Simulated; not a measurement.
## Solid WCl6: from lattice energy to sublimation

Level of theory: DFT PBE+D3(BJ), scalar-relativistic, plane waves, PAW.

Settings: cutoff 420 eV, Γ-centred mesh 6×6×6 on the computed 7-atom cell, Gaussian smearing of 0.02 eV; no spin polarisation.

```
W Cl
1.0
     3.06365    1.76880    5.58966
    -3.06365    1.76880    5.58966
     0.00000   -3.53760    5.58966
W Cl
1 6
Direct
  0.00000 0.00000 0.00000
  0.38349 0.08379 0.77058
  0.77058 0.38349 0.08379
  0.08379 0.77058 0.38349
  0.61651 0.91621 0.22942
  0.22942 0.61651 0.91621
  0.91621 0.22942 0.61651
```

The relaxed cell holds 1 WCl6 at 181.7 Å³ each. Per molecule the crystal lies 0.9217 eV below the molecule frozen in its crystal shape, and that shape lies 0.0004 eV above the relaxed free molecule.

Put the lattice energy together, estimate the enthalpy of sublimation and the cohesive energy density, and say what binds the crystal.

E_latt = −0.9217 + 0.0004 = -0.9213 eV = -88.9 kJ/mol: the molecule pays 0.0 % of its binding as strain. For rigid molecules with classical lattice modes the gas has 3 RT of translation and rotation plus RT of pV, the crystal 6 RT in its lattice modes, so ΔH_sub ≈ −E_latt − 2RT = 88.9 − 5.0 = 83.9 kJ/mol at 298 K (a solid that melts lower is measured colder, with a smaller RT term). The cohesive energy density is −E_latt per molar volume, 88.9 kJ/mol / 109.4 cm³/mol = 812 MPa, and its root, 28 MPa^½, is the solid's counterpart of a solubility parameter (the liquid's is smaller). The D3 term adds -1.022 eV between molecules, 111 % of the binding at this geometry: the functional alone binds little or not at all here. The share depends on the functional that the correction is paired with. The Kohn–Sham gap is 2.13 eV in the free molecule, 2.14 eV in the molecule frozen in its crystal shape and 1.67 eV on the crystal's mesh. From the frozen molecule to the crystal it shows a narrowing, by band width and the neighbours' field; the polarisation that lowers true ionisation gaps in solids isn't in these levels.

Quantum lattice modes, thermal expansion and changes of the internal vibrations are left out, each worth up to a few kJ/mol.

Spin-orbit coupling is left out.

Cost: 3 runs of about 1.6 core-minutes in all, on Arm Neoverse V2 (shared hosts).